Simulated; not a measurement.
Bicrystals of relaxed bulk Rh (Fm-3m, 14.05 Å³/atom, gap on the mesh 0.00 eV): one grain is mirrored in the boundary plane and shifted (fractions of the plane's cell), where said the two species change places in it, close atoms are joined, tilt boundaries are opened by 0.15 Å, then atoms and the cell's height are relaxed. Energies are the mean of the cell's two boundaries over the bulk on a matched mesh; other shifts may lie lower.

These are results of DFT PBE, scalar-relativistic, plane waves, PAW, not measurements.

Cutoff 420 eV, Gaussian smearing of 0.10 eV, energies at zero smearing, symmetry of each start kept, no spin polarisation.

```json
{"start": "Σ5 (210), mirror between planes, shift [0.5, 0]", "atoms": "20", "k mesh": "10×10×2", "boundary energy (mJ/m²)": "1801", "excess width (Å)": "0.41", "gap on the mesh (eV)": "0"}
{"start": "Σ5 (210), mirror on a plane, shift [0.5, 0]", "atoms": "18", "k mesh": "10×10×2", "boundary energy (mJ/m²)": "1387", "excess width (Å)": "0.36", "gap on the mesh (eV)": "0"}
```

Small energy differences in metals hang on the k mesh (about 10 mJ/m² or 1 to 2 meV/atom on the mesh of the relaxation).

Cost: 2 runs of about 37 core-minutes in all, on AMD EPYC 9R45 (Zen 5) (shared hosts).